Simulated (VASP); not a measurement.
Wanted: the native input for a VASP 6.6.1 run.

- Task: single point
- Functional: PBE
- Potentials or basis: VASP PAW PBE potentials, release 64 (Hf_pv, Te)
- Cutoff: 520 eV
- k mesh: 6 × 10 × 4
- Occupations: gaussian, width 0.1 eV
- Spin: no spin polarisation
- Dipole correction: no
- Further INCAR settings: ALGO = Fast; EDIFF = 1e-06; NBANDS = 38

The structure of HfTe3 lies in POSCAR:

```
HfTe3
1.0
    5.9535476071      0.0000000000     -0.0081074232
    0.0000000000      3.9144663935      0.0000000000
   -0.6791664736      0.0000000000     10.5722876314
Hf Te
2 6
Direct
    0.2689928727      0.7500000000      0.1610137411
    0.7310071273      0.2500000000      0.8389862589
    0.4696617596      0.7500000000      0.6813140180
    0.5303382404      0.2500000000      0.3186859820
    0.7560445386      0.7500000000      0.0494769920
    0.2439554614      0.2500000000      0.9505230080
    0.9548461141      0.7500000000      0.6805888280
    0.0451538859      0.2500000000      0.3194111720
```

The cell is a database's computed one.

One way to write it, as run:

INCAR

```
SYSTEM = HfTe3
PREC = Accurate
ENCUT = 520
EDIFF = 1E-6
ISMEAR = 0
SIGMA = 0.1
LREAL = .FALSE.
LASPH = .TRUE.
NELM = 100
ALGO = Fast
ISIF = 2
LWAVE = .FALSE.
LCHARG = .FALSE.
GGA = PE
NBANDS = 38
```

KPOINTS

```
Automatic mesh
0
G
  6 10 4
  0 0 0
```

Potentials or basis: VASP PAW PBE potentials, release 64 (Hf_pv, Te).

Launch:

```bash
$ cat potpaw_PBE.64/Hf_pv/POTCAR potpaw_PBE.64/Te/POTCAR > POTCAR
$ mpirun -np 1 vasp_std > vasp.out
```

Results of the run:

```
Pressure               : -0.2 GPa
Largest force          : 0.026 eV/Å
Band gap on the k mesh : none (metal or under the smearing width)
```

Caveat: this functional lacks dispersion, which binds the layers, so the pressure and a relaxed spacing across them are unreliable.

Run time: 9.5 min on 1 thread of Intel(R) Xeon(R) 6975P-C (Granite Rapids) (shared host), peak memory 0.76 GiB.
